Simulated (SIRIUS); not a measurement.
Crystal: CuO.

```xyz
2
Lattice="0.0000 2.1166 2.1166 2.1166 0.0000 2.1166 2.1166 2.1166 0.0000" Properties=species:S:1:pos:R:3 pbc="T T T"
Cu    1.9814    1.9843    0.1219
O     2.2518    2.2488    1.9946
```

The cell comes from a database or a generator and needn't be the stable form of this composition.

The cell isn't the ideal one: atom 2 moved 0.45 Å.

```yaml
Program: SIRIUS 7.12.0
Task: relaxation of cell and atoms
Functional: PBE
Dispersion: D3(BJ)
Potentials_or_basis: PseudoDojo 0.4.1 PBE standard (scalar relativistic)
Cutoff: 1254 eV
Density_cutoff: 5016 eV
k_mesh: 5 × 5 × 5
Occupations: fermi-dirac, width 0.05 eV
Spin: no spin polarisation
```

At the start: pressure 13.3 GPa; volume 9.48 Å³/atom.

Q: How do energy, volume and symmetry change on relaxing?

A: Over 15 steps the energy falls by 217.0 meV/atom and the volume is 9.26 Å³/atom (-2.3 %); space group Fm-3m (No. 225, to 0.05 Å).

Step by step:
```tsv
step	energy change (eV)	largest force (eV/Å)	pressure (GPa)	volume (Å³)
1	0.0000	0.9000	13.30	18.96
2	-0.0480	0.8900	8.08	19.29
3	-0.1875	0.8675	-9.72	20.53
4	-0.2290	0.5646	-14.98	20.87
5	-0.2931	0.3488	-15.36	20.61
6	-0.3704	0.6955	-2.37	18.91
7	-0.4167	0.0859	-5.42	19.07
8	-0.4274	0.0725	-1.79	18.67
9	-0.4293	0.0398	0.35	18.46
10	-0.4297	0.0271	0.54	18.45
11	-0.4323	0.0503	1.10	18.40
12	-0.4334	0.0688	0.67	18.44
13	-0.4338	0.0610	0.06	18.50
14	-0.4339	0.0445	-0.18	18.52
15	-0.4340	0.0173	-0.25	18.53
```

Final structure:
```
CELL_PARAMETERS angstrom
-0.00016 2.09956 2.10210
2.10006 -0.00019 2.10212
2.09895 2.09845 0.00088
ATOMIC_POSITIONS crystal
Cu 0.99998 0.99968 0.99982
O 0.50002 0.50032 0.50018
```

Caveat: the k mesh is coarse (spacing up to 0.51 Å⁻¹), so the values aren't converged; an odd number of electrons without spin polarisation forces a metal; a magnetic or distorted state may lie lower; the run has no spin polarisation; pairwise dispersion overbinds metals, which lowers pressure and volume.

Time and hardware: the PBE+D3(BJ) cell relaxation behind this (2 atoms in its input) took 4.4 min (wall time) on 4 threads of Intel Xeon 6975P-C (Granite Rapids). The host was shared, so the time is rough.
